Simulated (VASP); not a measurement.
# Ti2CCl2 in VASP: the effect of functional

Slab: Ti2CCl2, a slab with vacuum.

```xyz
10
Lattice="3.2338 0.0000 0.0000 -1.6169 2.8005 0.0000 0.0000 0.0000 29.8066" Properties=species:S:1:pos:R:3 pbc="T T T"
Cl    0.0000    1.8670    7.5000
Cl    1.6169    0.9335   13.0496
Cl    0.0000    1.8670   16.7570
Cl    1.6169    0.9335   22.3066
Ti    1.6169    0.9335    9.1869
Ti    0.0000    1.8670   11.3627
Ti    1.6169    0.9335   18.4439
Ti    0.0000    1.8670   20.6197
C     0.0000    0.0000   10.2748
C     0.0000    0.0000   19.5318
```

Alike in all runs:

- Program: VASP 6.6.1
- Task: work function
- Cutoff: 520 eV
- k mesh: 7 × 7 × 1
- Occupations: fermi-dirac, width 0.05 eV
- Spin: no spin polarisation

```csv
functional,potentials or basis,largest force (eV/Å),work function (eV)
LDA,"VASP PAW LDA potentials, release 64 (Cl, Ti_sv, C)",?,?
PBEsol,"VASP PAW PBE potentials, release 64 (Cl, Ti_sv, C)",0.43,4.57
RPBE,"VASP PAW PBE potentials, release 64 (Cl, Ti_sv, C)",0.23,4.43
revPBE,"VASP PAW PBE potentials, release 64 (Cl, Ti_sv, C)",0.23,4.43
BLYP,"VASP PAW PBE potentials, release 64 (Cl, Ti_sv, C)",0.35,4.38
PW91,"VASP PAW PBE potentials, release 64 (Cl, Ti_sv, C)",0.25,4.61
```

Problem. What does the run with functional LDA give?

Solution. Largest force 0.69 eV/Å; work function 4.83 eV.

Caveats: the PAW data sets were made with another functional, which shifts forces and pressure a little (some runs).

Runs at the PBE level aren't shown here.

Timing: 6 timed runs behind this needed 4.3 to 8.2 min of wall time each (median 5.3 min), on one MPI rank of Intel Xeon Platinum 8175M (Skylake/Cascade Lake). Launch command: `mpirun -np 1 vasp_std > vasp.out`. The hosts were shared with other jobs, which can slow a run.
